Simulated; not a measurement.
**MoSe2: do energies and stresses tell the same story?**

Level of theory: DFT PBE+D3(BJ), scalar-relativistic, plane waves, PAW.

Cutoff 420 eV; k points 9×9×9 on the computed 3-atom cell (Γ-centred); Gaussian smearing, width 0.02 eV; no spin polarisation.

Relaxed cell: R3m, a = 3.283 Å, b = 3.283 Å, c = 18.992 Å, α = 90.00°, β = 90.00°, γ = 120.00°, 3 atoms in the primitive cell. This form isn't the usual stable structure of the compound.

Energies at zero smearing and pressures from the stress tensor, at volumes with shape and atoms relaxed:
```json
{"V (Å³/atom)": "17.328", "E − E(first) (meV/atom)": "0.00", "P (GPa)": "10.60"}
{"V (Å³/atom)": "17.919", "E − E(first) (meV/atom)": "-31.93", "P (GPa)": "6.85"}
{"V (Å³/atom)": "18.510", "E − E(first) (meV/atom)": "-51.55", "P (GPa)": "3.91"}
{"V (Å³/atom)": "19.101", "E − E(first) (meV/atom)": "-61.61", "P (GPa)": "1.66"}
{"V (Å³/atom)": "19.691", "E − E(first) (meV/atom)": "-64.50", "P (GPa)": "0.00"}
{"V (Å³/atom)": "20.282", "E − E(first) (meV/atom)": "-62.26", "P (GPa)": "-1.13"}
{"V (Å³/atom)": "20.873", "E − E(first) (meV/atom)": "-56.62", "P (GPa)": "-1.85"}
{"V (Å³/atom)": "21.661", "E − E(first) (meV/atom)": "-46.16", "P (GPa)": "-2.31"}
```

Task: Check P = −dE/dV between neighbouring volumes, and get the bulk modulus from the pressures alone.

Result: With 1 eV/Å³ = 160.2 GPa:
```
middle V (Å³/atom)  −ΔE/ΔV (GPa) mean P (GPa)
            17.624         8.659         8.729
            18.215         5.322         5.382
            18.805         2.728         2.784
            19.396         0.783         0.831
            19.987        -0.607        -0.562
            20.578        -1.530        -1.488
            21.267        -2.129        -2.080
```

The two differ by 0.07 GPa at most. The mean of two end pressures misses the average over a step by about ΔV² P″/12, up to 0.07 GPa here; with that taken off 0.01 GPa remains. Around V = 19.691 Å³/atom, the two neighbours give B = −V ΔP/ΔV = 19.691 × 2.79 / 1.181 = 46.4 GPa, against B0 = 44.7 GPa from the Birch–Murnaghan fit of the energies, which describes these points poorly (B0' = 10.7).

A ferromagnetic start lost its moments in a first run, so spin was left out; other magnetic orders weren't tried.

Wall-clock times with 3 atoms in the input, where recorded: PBE+D3(BJ) cell relaxation, 42 s; PBE+D3(BJ) fixed-volume relaxation (7 runs), 52 to 75 s each; PBE+D3(BJ) single point, 70 s. They ran on one thread of Arm Neoverse V2. Launch command: `dft run input.yaml --threads 1 --pin off --max-ram 2560MiB --backend cpu --events-out ev --progress --plain --runs-dir out`. This isn't a like-for-like benchmark. The hosts were shared with other jobs. The program was a development build.
